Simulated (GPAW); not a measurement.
# BaO2 (I4/mmm) in GPAW: single point with PBEsol

Aim: the single point of BaO2 with PBEsol.

All numbers are computed with GPAW 26.7.0; they aren't measurements. Logs are shortened: lines on timing, memory, paths and dates and some standing lists are left out, and cuts for length are marked. The log counts tension as positive stress, the text compression.

## (1) The crystal as given

The structure is tetragonal, space group I4/mmm (No. 139). Conventional cell: a = 3.802 Å, b = 3.802 Å, c = 6.779 Å, α = 90.00°, β = 90.00°, γ = 90.00°. Ba (site symmetry 4/mmm) is surrounded by 10 O at 2.65 to 2.79 Å. O (site symmetry 4mm) has 1 O at 1.48 Å as nearest neighbours.

## (2) Single point, PBEsol

run.py

```python
from ase import Atoms
from ase.dft.bandgap import bandgap
from ase.io import write
from ase.units import GPa
from gpaw import GPAW, PW, setup_paths

setup_paths.insert(0, '.')

atoms = Atoms(['Ba', 'O', 'O'],
              cell=[[-1.9008, 1.9008, 3.3893],
                    [1.9008, -1.9008, 3.3893],
                    [1.9008, 1.9008, -3.3893]],
              scaled_positions=[[0.0, 0.0, 0.0],
                                [0.6093, 0.6093, 0.0],
                                [0.3907, 0.3907, 0.0]],
              pbc=True)

calc = GPAW(mode=PW(600),
            xc='PBEsol',
            kpts={'size': (8, 8, 8), 'gamma': True},
            occupations={'name': 'fermi-dirac', 'width': 0.05},
            nbands=21,
            maxiter=120,
            txt='gpaw.txt')
atoms.calc = calc
energy = atoms.get_potential_energy()
forces = atoms.get_forces()
stress = atoms.get_stress()
calc.write('gs.gpw')
write('result.traj', atoms)
print(f'Energy: {energy:.6f} eV')
print('Forces (eV/A):')
print(forces.round(4))
print('Stress (GPa):', (stress / GPa).round(3))
print('Fermi level:', round(calc.get_fermi_level(), 4), 'eV')
print(f'Gap: {bandgap(calc)[0]:.4f} eV, direct: {bandgap(calc, direct=True)[0]:.4f} eV')
```

Potentials or basis: PAW data sets generated in the run's folder for this functional, pw.

Started as:

```sh
$ gpaw-setup -f PBEsol Ba O
$ OMP_NUM_THREADS=1 python run.py
```

gpaw.txt:

```text
__  _  _
 | _ |_)|_||  |
 |__||  | ||/\| - 26.7.0

Input parameters:
  mode=PW(ecut=600.0),
  kpts=MonkhorstPack(size=(8, 8, 8), gamma=True),
  maxiter=120,
  nbands=21,
  occupations=Occupations(name='fermi-dirac', width=0.05),
  xc=XC(name='PBEsol')

Diagonalizing LCAO Hamiltonian
Converting LCAO to pw mode

       O

       O

       Ba

Atoms  # Å, Bohr magnetons
|   | symbol |        x |         y |        z |    initial magnetic moments |
|---|--------|----------|-----------|----------|-----------------------------|
| 0 |     Ba | 0.000000 |  0.000000 | 0.000000 | ( 0.0000,  0.0000,  0.0000) |
| 1 |      O | 0.000000 | -0.000000 | 4.130201 | ( 0.0000,  0.0000,  0.0000) |
| 2 |      O | 0.000000 | -0.000000 | 2.648399 | ( 0.0000,  0.0000,  0.0000) |

Unit cell  # Å
| periodic |         x |         y |         z |  lengths |     angles |
|----------|-----------|-----------|-----------|----------|------------|
|      yes | -1.900800 |  1.900800 |  3.389300 | 4.325903 | 127.868841 |
|      yes |  1.900800 | -1.900800 |  3.389300 | 4.325903 | 127.868841 |
|      yes |  1.900800 |  1.900800 | -3.389300 | 4.325903 |  76.837597 |

Number of symmetries: 16
Symmetry operations  # r_c * U_cc + t_c -> r_c
|    | kind |            matrix            |
|----|------|------------------------------|
|  0 |  σ   |  1, 1, 1,  0, 0,-1,  0,-1, 0 |
|  1 |  C4  |  1, 1, 1,  0, 0,-1, -1, 0, 0 |
|  2 |  E   |  1, 0, 0,  0, 1, 0,  0, 0, 1 |
|  3 |  σ   |  1, 0, 0,  0, 1, 0, -1,-1,-1 |
|  4 |  σ   |  0, 1, 0,  1, 0, 0,  0, 0, 1 |
|  5 |  C2  |  0, 1, 0,  1, 0, 0, -1,-1,-1 |
|  6 |  C2  |  0, 0, 1, -1,-1,-1,  1, 0, 0 |
|  7 |  S4  |  0, 0, 1, -1,-1,-1,  0, 1, 0 |
|  8 |  C4  |  0, 0,-1,  1, 1, 1,  0,-1, 0 |
|  9 |  σ   |  0, 0,-1,  1, 1, 1, -1, 0, 0 |
| 10 |  σ   |  0,-1, 0, -1, 0, 0,  1, 1, 1 |
| 11 |  C2  |  0,-1, 0, -1, 0, 0,  0, 0,-1 |
| 12 |  C2  | -1, 0, 0,  0,-1, 0,  1, 1, 1 |
| 13 |  i   | -1, 0, 0,  0,-1, 0,  0, 0,-1 |
| 14 |  S4  | -1,-1,-1,  0, 0, 1,  1, 0, 0 |
| 15 |  C2  | -1,-1,-1,  0, 0, 1,  0, 1, 0 |

BZ-sampling:
  Number of BZ points: 512
  Number of IBZ points: 59

  Monkhorst-Pack size: [8, 8, 8]
  Monkhorst-Pack shift: [0.0625, 0.0625, 0.0625]

K-points  # in reciprocal-cell coordinates
|     |                                coordinates |     weight |
|-----|--------------------------------------------|------------|
|   0 | (  0.00000000,   0.00000000,   0.00000000) | 0.00195312 |
|   1 | (  0.12500000,  -0.12500000,   0.00000000) | 0.00781250 |
|   2 | (  0.12500000,  -0.12500000,   0.12500000) | 0.00781250 |
|   3 | (  0.12500000,   0.00000000,   0.00000000) | 0.01562500 |
|   4 | (  0.12500000,   0.12500000,  -0.12500000) | 0.00390625 |
|   5 | (  0.25000000,  -0.25000000,   0.00000000) | 0.00781250 |
|   6 | (  0.25000000,  -0.25000000,   0.12500000) | 0.01562500 |
|   7 | (  0.25000000,  -0.25000000,   0.25000000) | 0.00781250 |
|   8 | (  0.25000000,  -0.12500000,   0.00000000) | 0.03125000 |
|   9 | (  0.25000000,  -0.12500000,   0.12500000) | 0.01562500 |
| ... |                                            |            |
|  58 | (  0.50000000,   0.50000000,   0.50000000) | 0.00195312 |

Plane wave coefficients: 1661
Cutoff: 600.0 eV

Spin-components: 1 (collinear spins)
Bands:           21
Projectors:      16
Spin-degeneracy: 2
Datatype:        complex128

Parallelization:
  kpt:    1
  domain: 1
  band:   1

Density:
  Valence electrons: 22.0
  Components: 1
  Grid points: [25 25 25]
  Charge: 0.0  # |e|

Potential:
  Grid points: [25 25 25]

species:
  Ba:
    name:    Barium
    Z:       56.0
    valence: 10
    core:    46
    charge:  0.0  # [|e|]
    compensation charges:
      type: gauss
      rc: 0.37  # [Å]
      lmax: 2
    cutoffs:
      filter: 2.06  # [Å]
      core: 2.33  # [Å]
    projectors
    | kind |    occ | energy [eV] | rcut [Å] |
    |------|--------|-------------|----------|
    |   5s |  2.000 |     -33.673 |    1.164 |
    |   6s |  2.000 |      -3.245 |    1.164 |
    |   5p |  6.000 |     -18.749 |    1.164 |
    |    p |        |       0.000 |    1.164 |
    |    d |        |       0.000 |    1.164 |
    |    d |        |      27.211 |    1.164 |

    Using partial waves for Ba as LCAO basis

  O:
    name:    Oxygen
    Z:       8.0
    valence: 6
    core:    2
    charge:  0.0  # [|e|]
    compensation charges:
      type: gauss
      rc: 0.21  # [Å]
      lmax: 2
    cutoffs:
      filter: 1.17  # [Å]
      core: 0.83  # [Å]
    projectors
    | kind |    occ | energy [eV] | rcut [Å] |
    |------|--------|-------------|----------|
    |   2s |  2.000 |     -23.808 |    0.688 |
    |   2p |  4.000 |      -8.972 |    0.598 |
    |    s |        |       3.404 |    0.688 |
    |    p |        |      18.239 |    0.598 |
    |    d |        |       0.000 |    0.619 |

    Using partial waves for O as LCAO basis

Reference energy: -225258.661900  # eV

eigensolver:
  PPCG
  Converge bands: occupied
  niter=2

density mixing:
  MSR1-Mixer
  Pratt-step length: 0.05
  Maximum mixing coefficient: 0.75
  Old densities: 10
  SVD Regularization: 0.005
  Good broyden scale: 1.0
  Trust region scale: 1.0
  Backstep threshold: 4.0
  History deletion threshold: 6.0
  Fourier metric: weight=20.0, sigma=0.015

occupation numbers:
  Fermi-Dirac:
    width: 0.0500  # eV

poisson solver:
  ecut: 4800.0  # eV

xc functional:
  name: PBEsol with 2 nearest neighbor stencil

convergence criteria:
- Maximum [total energy] change in last 3 cyles: 0.0005 eV / valence electron
- Maximum integral of absolute [dens]ity change: 0.0001 electrons / valence electron
- Maximum integral of absolute [eigenst]ate change: 4e-08 eV^2 / valence electron
maximum number of iterations: 120

SCF iterations
|iter     | |      energy | eigst |  dens |
|---------|-|-------------|-------|-------|
|iter:   1| |  -19.607998 | +0.38 |       |
|iter:   2| |  -19.423971 | -1.80 | -1.01 |
|iter:   3| |  -18.635715 | -1.69 | -1.06 |
|iter:   4| |  -18.605303 | -2.92 | -1.58 |
|iter:   5| |  -18.604121 | -3.66 | -2.09 |
|iter:   6| |  -18.604143c| -5.09 | -2.78 |
|iter:   7| |  -18.604174c| -5.95 | -3.27 |
|iter:   8| |  -18.604175c| -7.63c| -3.95 |
|iter:   9| |  -18.604175c| -8.09c| -4.53c|

Converged in 9 steps
Energy contributions relative to reference atoms: (reference = -225258.661900)

Energy contributions:
  Kinetic:          17.569617
  Coulomb:         -15.200581
  Zero:              0.279275
  External:          0.000000
  Xc:              -21.252487
  Entropy:          -0.000000
  Spinorbit:         0.000000
  ----------------------------
  Free energy:     -18.604175
  Extrapolated:    -18.604175

dipole moment: (-22.183428, -22.183428, -1.383234)  # |e|*Ang

Fermi level: 8.148
Eigenvalues  # (at kpt = [0.000, 0.000, 0.000])
| band index |      eig [eV] | occ [0-2] |
|------------|---------------|-----------|
|          0 |       -19.096 |     2.000 |
|        ... |               |           |
|          3 |        -3.806 |     2.000 |
|          4 |        -3.802 |     2.000 |
|          5 |        -3.802 |     2.000 |
|          6 |         0.767 |     2.000 |
|          7 |         3.626 |     2.000 |
|          8 |         3.626 |     2.000 |
[... 8 lines left out ...]
|         17 |        15.006 |     0.000 |
|         18 |        16.258 |     0.000 |
|        ... |               |           |
|         20 |        26.837 |     0.000 |

Gap: 2.027 eV
Transition (v -> c):
  (s=0, k=58, n=10, [0.50, 0.50, 0.50]) -> (s=0, k=58, n=11, [0.50, 0.50, 0.50])
No difference between direct/indirect transitions

Forces  # eV/Ang
|        x |        y |        z |
|----------|----------|----------|
|  0.00000 |  0.00000 |  0.00000 |  # Ba   0
| -0.00000 |  0.00000 | -0.16327 |  # O    1
|  0.00000 | -0.00000 |  0.16327 |  # O    2

Stress tensor  # eV/Ang^3
|         x |         y |         z |
|-----------|-----------|-----------|
|  0.027212 |  0.000000 | -0.000000 |
|  0.000000 |  0.027212 | -0.000000 |
| -0.000000 | -0.000000 |  0.022354 |

# Writing to gs.gpw (mode='')
```

It took 56 s on 1 thread of AMD EPYC 7R43 (Zen 3), shared host; peak memory 0.19 GiB.

Results:

```yaml
Free_energy: -18.6042 eV
Pressure: -4.1 GPa
Largest_force: 0.163 eV/Å
Band_gap_on_the_k_mesh: 2.03 eV, direct
```

Forces in eV/Å, atoms in the order of the input:
```
Ba   0.000  0.000  0.000
O    0.000  0.000 -0.163
O    0.000  0.000  0.163
```

Caveat: the cutoff is short for stress and forces, so pressures can be off by a GPa or more; spin-orbit coupling is left out, which moves the levels of the heavy elements. A k mesh can miss the band edges.
